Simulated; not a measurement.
# ⁷¹Ga NMR of the central transition in KGaH₄

Cell: a Materials Project structure (computed, not necessarily an observed phase).

Space group Pnma (No. 62); a = 8.9747, b = 5.5091, c = 7.2293 Å.

```csv
site,Wyckoff,site symmetry,x,y,z
K,4c,.m.,0.6824,0.2500,0.3418
Ga,4c,.m.,0.0620,0.2500,0.6897
H9,4c,.m.,0.8993,0.2500,0.6069
H13,4c,.m.,0.1891,0.2500,0.5378
H17,8d,1,0.9169,0.9834,0.1823
```

One atom of each set is listed.

Level of theory: DFT, PBE, plane waves and PAW, scalar-relativistic, 420 eV cutoff, Γ-centred 3×5×4 k-points, Fermi–Dirac smearing 0.02 eV.

⁷¹Ga has I = 3/2 and Q = 107.0 mb (Pyykkö 2018); at 14.1 T its Larmor frequency is ν₀ = 183.6 MHz. Only the quadrupole interaction is simulated: positions count from each site's isotropic chemical shift, and J coupling is left out, as are shift anisotropy and dipolar coupling, which fast spinning averages.

Simulated pattern of one Ga site (fast magic-angle spinning, Gaussian broadening 0.4 kHz):

```json
{"offset (kHz)": "-9.312", "height": "0"}
{"offset (kHz)": "-9.074", "height": "1"}
{"offset (kHz)": "-8.835", "height": "5"}
{"offset (kHz)": "-8.596", "height": "8"}
{"offset (kHz)": "-8.358", "height": "9"}
{"offset (kHz)": "-8.119", "height": "9"}
{"offset (kHz)": "-7.880", "height": "9"}
{"offset (kHz)": "-7.642", "height": "9"}
{"offset (kHz)": "-7.403", "height": "9"}
{"offset (kHz)": "-7.164", "height": "10"}
{"offset (kHz)": "-6.926", "height": "10"}
{"offset (kHz)": "-6.687", "height": "13"}
{"offset (kHz)": "-6.448", "height": "25"}
{"offset (kHz)": "-6.210", "height": "37"}
{"offset (kHz)": "-5.971", "height": "42"}
{"offset (kHz)": "-5.732", "height": "46"}
{"offset (kHz)": "-5.494", "height": "54"}
{"offset (kHz)": "-5.255", "height": "71"}
{"offset (kHz)": "-5.016", "height": "94"}
{"offset (kHz)": "-4.778", "height": "91"}
{"offset (kHz)": "-4.539", "height": "76"}
{"offset (kHz)": "-4.300", "height": "69"}
{"offset (kHz)": "-4.062", "height": "65"}
{"offset (kHz)": "-3.823", "height": "64"}
{"offset (kHz)": "-3.584", "height": "64"}
{"offset (kHz)": "-3.346", "height": "65"}
{"offset (kHz)": "-3.107", "height": "67"}
{"offset (kHz)": "-2.868", "height": "72"}
{"offset (kHz)": "-2.630", "height": "80"}
{"offset (kHz)": "-2.391", "height": "96"}
{"offset (kHz)": "-2.152", "height": "100"}
{"offset (kHz)": "-1.914", "height": "84"}
{"offset (kHz)": "-1.675", "height": "71"}
{"offset (kHz)": "-1.436", "height": "64"}
{"offset (kHz)": "-1.198", "height": "58"}
{"offset (kHz)": "-0.959", "height": "54"}
{"offset (kHz)": "-0.720", "height": "43"}
{"offset (kHz)": "-0.482", "height": "19"}
{"offset (kHz)": "-0.243", "height": "3"}
{"offset (kHz)": "-0.004", "height": "0"}
```

(1) Which |C_Q| and η does the pattern imply?

Results:

(1) The pattern spans 8.32 kHz before broadening and its centre of gravity is at -3.61 kHz, which fixes P_Q; the places of the horns and steps fix η. That gives P_Q = 5.15 MHz, |C_Q| = 5.05 MHz and η = 0.34. The sign of C_Q can't be read from the pattern.

The run took 37 s of wall time (37 s of CPU time) and 0.75 GiB at its peak, on 1 thread of Arm Neoverse V2 (aarch64; 8 cores open to the job, memory cap 2.5 GiB, no GPU), a shared host with a load of 0.4 a core.
